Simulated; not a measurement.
The system is NbRu.

```
CELL_PARAMETERS angstrom
3.00000 0.00000 0.00000
0.00000 3.00000 0.00000
0.00000 0.00000 3.38000
ATOMIC_POSITIONS crystal
Ru 0.50000 0.50000 0.50000
Nb 0.00000 0.00000 0.00000
```

```yaml
Program: an electronic-structure code
Task: relaxation of cell and atoms
Functional: revPBE
Potentials_or_basis: built-in PAW
Cutoff: "420 eV (not typed: the program's choice for these potentials)"
k_mesh: 9 × 9 × 8
Occupations: fermi-dirac, width 0.05 eV
Spin: no spin polarisation
```

At the start: volume 15.21 Å³/atom.

Problem. How do energy, volume and symmetry change on relaxing?

Solution. It ends after 5 steps and the volume is 16.16 Å³/atom (+6.3 %); space group P4/mmm (No. 123, to 0.05 Å).

The path:
| step | energy change (eV) | largest force (eV/Å) | volume (Å³) |
| --- | --- | --- | --- |
| 1 | 0.0000 | 0.0000 | 30.42 |
| 2 | -0.0899 | 0.0000 | 32.34 |
| 3 | -0.0902 | 0.0000 | 32.33 |
| 4 | -0.0903 | 0.0000 | 32.33 |
| 5 | -0.0910 | 0.0000 | 32.33 |

Final structure:
```yaml
crystal:
  lattice:
    - [3.07888, 0.00000, 0.00000]
    - [0.00000, 3.07888, 0.00000]
    - [0.00000, 0.00000, 3.41014]
  atoms:
    - { symbol: Ru, position: [0.50000, 0.50000, 0.50000] }
    - { symbol: Nb, position: [0.00000, 0.00000, 0.00000] }
```

Caveat: the plane-wave basis is chosen anew once the cell has moved, so the energies of steps on either side of that aren't comparable; the PAW data sets come from PBE, with cores solved anew for the run's functional, which leaves a small shift of forces and pressure.

Time and hardware: the revPBE cell relaxation behind this (2 atoms in its input) took 16 s of wall time on 2 threads of Intel Xeon at 2.5 GHz (Skylake/Cascade Lake), with a peak memory of 0.38 GiB. Command: `dft run input.yaml --threads 2 --pin off --max-ram 5632MiB --backend cpu --events-out ev --progress --plain --runs-dir out`. The host was shared, and the program was a development build.
